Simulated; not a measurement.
CdAu: levels along high-symmetry lines

```xyz
2
Lattice="3.3610 0.0000 0.0000 0.0000 3.3610 0.0000 0.0000 0.0000 3.3610" Properties=species:S:1:pos:R:3 pbc="T T T"
Cd    0.0000    0.0000    0.0000
Au    1.6805    1.6805    1.6805
```

Atoms are numbered in the order listed.

Structure from Materials Project entry mp-2757 (possibly hypothetical), not relaxed further.

No spin–orbit coupling, which matters for the heavy atoms here.

The calculation used DFT, PBE, all-electron LAPW, scalar-relativistic.

The runs use a Γ-centred 10×10×10 k mesh, Fermi–Dirac smearing of 0.03 eV, basis error target 0.25 meV/atom, no spin polarisation.

Points in fractions of the reciprocal vectors of this cell: Γ (0, 0, 0), X (0, 0.5, 0), M (0.5, 0.5, 0), R (0.5, 0.5, 0.5). The path joins them by straight lines in the order Γ–X–M–Γ–R–X–R–M; legs that retrace an earlier one aren't tabulated. Energies are in eV from the Fermi level.

List the levels at R between -14 and 5 eV.

-9.12 (×3), -8.28 (×2), -5.58 (×3), -3.18 (×2), 1.82, 2.15, 3.89 (×3).

List the levels at M between -14 and 5 eV.

-9.53, -9.13, -9.00 (×2), -8.30, -5.86, -4.55, -3.79 (×2), -3.22, -1.53 (×2), 0.35, 2.28.

List the levels at Γ between -14 and 5 eV.

-9.43, -9.36 (×2), -8.68 (×3), -4.86 (×2), -3.61 (×3), 4.76 (×3).

What is the band gap?

none: with an odd electron count and no spin polarisation the bands can't all be full, a metal in this set-up (spin order or a larger cell could open a gap).

Time and hardware: the run behind this (2 atoms in its input) took 26 s on one thread of Intel Xeon Platinum 8488C (Sapphire Rapids). Launch command: `dft run input.yaml --threads 1 --pin off --max-ram 2048MiB --backend cpu --events-out ev --progress --plain --runs-dir out`. The host was shared, so the time is rough. The program was a development build.
